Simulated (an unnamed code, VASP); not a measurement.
Given: the input of a run of the unnamed code on CuNi.

Contents of input.yaml:

```yaml
crystal:
  lattice:
    - [1.2136931832, 0.700726086, 3.9884011653]
    - [-1.2136931832, 0.700726086, 3.9884011653]
    - [0.0, -1.401452172, 3.9884011653]
  atoms:
    - { symbol: Cu, position: [0.0, 0.0, 0.0], spin: 0.6 }
    - { symbol: Ni, position: [0.5, 0.5, 0.5], spin: 1.0 }
hamiltonian:
  xc: pbe
  pseudopotentials: { kind: paw }
magnetization:
  spin_polarized: true
kpoints:
  mp_grid: { grid: [12, 12, 12] }
scf:
  occupations: { method: fermi_dirac, width: 0.05 }
output:
  forces: true
  stress: true
  eigenvalues: true
```

Potentials or basis: unnamed-code PAW.

Launch:

```sh
$ dft run input.yaml --threads 2 --pin off --max-ram 5120MiB --backend cpu --events-out ev --progress --plain --runs-dir out
```

Task: Translate it to VASP 6.6.1. Potentials there: VASP PAW PBE potentials, release 64 (Cu, Ni).

Result: As run (the cutoff follows the program's own potentials):

File INCAR:

```
SYSTEM = CuNi
PREC = Accurate
ENCUT = 520
EDIFF = 1E-7
ISMEAR = -1
SIGMA = 0.05
LREAL = .FALSE.
LASPH = .TRUE.
NELM = 150
ALGO = Normal
ISIF = 2
LWAVE = .FALSE.
LCHARG = .FALSE.
ISPIN = 2
MAGMOM = 0.6 1
LORBIT = 11
LMAXMIX = 4
GGA = PE
NBANDS = 22
```

The input KPOINTS:

```
regular mesh
0
G
  12 12 12
  0 0 0
```

POSCAR

```
CuNi
1.0
    1.2136931832      0.7007260860      3.9884011653
   -1.2136931832      0.7007260860      3.9884011653
    0.0000000000     -1.4014521720      3.9884011653
Cu Ni
1 1
Direct
    0.0000000000      0.0000000000      0.0000000000
    0.5000000000      0.5000000000      0.5000000000
```

Potentials or basis: VASP PAW PBE potentials, release 64 (Cu, Ni).

The run is started by

```bash
$ cat potpaw_PBE.64/Cu/POTCAR potpaw_PBE.64/Ni/POTCAR > POTCAR
$ mpirun -np 1 vasp_std > vasp.out
```

Both were run:

|  | VASP | unnamed code | unnamed code less VASP |
| --- | --- | --- | --- |
| gap on the k mesh at the Fermi level (eV) | none | none | - |
| pressure (GPa) | 23.8 | 23.7 | -0.10 |
| largest component of the traceless stress (GPa) | 0.38 | 0.42 | +0.045 |
| net moment per atom (μB) | 0.00 | 0.00 | 0.000 |

A gap of «none» marks a metal or a gap that the smearing closes. The two sets of potentials don't hold the same shells in valence.

Caveats: the starting moments weren't kept (unnamed code).

How long it took:

|  | unnamed code | VASP |
| --- | --- | --- |
| wall time | 12 s | not given |
| run on | 2 threads | 1 core |
| processor | Arm Neoverse V1 | Intel Xeon Platinum 8488C (Sapphire Rapids) |
| launch command | `dft run input.yaml --threads 2 --pin off --max-ram 5120MiB --backend cpu --events-out ev --progress --plain --runs-dir out` | `mpirun -np 1 vasp_std > vasp.out` |

Each time is that of a single run on a host shared with other jobs, which can slow it. A run may also have computed things that aren't shown. The unnamed code was a development build.
